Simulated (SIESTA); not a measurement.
**CuWO4 under changes of volume**

One of the cells (11.017 Å³/atom); the others are scaled copies at fixed shape and fractional positions:

```
CELL_PARAMETERS angstrom
4.69640 0.00000 0.00000
0.20748 4.86918 0.00000
0.73154 0.13478 5.78104
ATOMIC_POSITIONS crystal
W 0.98340 0.26700 0.82550
W 0.01660 0.73300 0.17450
Cu 0.50380 0.23620 0.33790
Cu 0.49620 0.76380 0.66210
O 0.21550 0.05120 0.09640
O 0.78450 0.94880 0.90360
O 0.27070 0.09560 0.61410
O 0.72930 0.90440 0.38590
O 0.77570 0.43240 0.12310
O 0.22430 0.56760 0.87690
O 0.75190 0.41710 0.64440
O 0.24810 0.58290 0.35560
```

```yaml
Program: SIESTA 5.4.2
Functional: PBEsol
Potentials_or_basis: PseudoDojo 0.4 standard (PBEsol files)
Basis: DZP (energy shift 0.003 Ry; two zetas on semicore shells)
Grid_cutoff: 800 Ry
Energy_shift: 0.003 Ry
k_mesh: 4 × 4 × 4
Occupations: fermi-dirac, width 0.05 eV
Spin: no spin polarisation
```

```csv
volume (Å³/atom),energy over the lowest point (meV/atom),pressure (GPa),largest force (eV/Å)
10.356,68.58,24.9,5.189
10.576,?,?,?
10.796,18.43,12.1,3.736
11.017,5.67,6.6,3.160
11.237,0.00,1.7,2.965
11.457,0.74,-2.7,2.795
11.678,7.17,-6.6,2.651
```

Problem. What does the run at 10.576 Å³/atom give?

Solution. Energy over the lowest point 39.09 meV/atom; pressure 18.2 GPa; largest force 4.435 eV/Å.

Worked out: A Birch-Murnaghan fit of order 3 (a polynomial in V^(-2/3)) to the other rows has its minimum at 11.32 Å³/atom with B0 = V·E''(V) = 228 GPa and B' = 4.6 at fixed shape and positions, which overstates the stiffness. It gives 39.09 meV/atom at 10.576 Å³/atom, against the run's 39.09, and -dE/dV = 18.1 GPa, against 18.2.

Energies are extrapolated to zero smearing.

Caveats: short orbitals over semicore shells can move pressures by several GPa; the basis of atomic orbitals isn't converged, which shifts pressures, moduli and gaps; the run has no spin polarisation; forces of over 1 eV/Å show positions far from the minimum, so gaps and moduli don't describe the material at rest.

Timing: 7 timed runs behind this (PBEsol single point; inputs of 12 atoms) took 3.5 to 3.8 min of wall time each (median 3.8 min), on one thread of Arm Neoverse V1. Launch command of the longest: `siesta CuWO4.fdf > CuWO4.out 2>&1`. The hosts were shared with other jobs, which can slow a run.
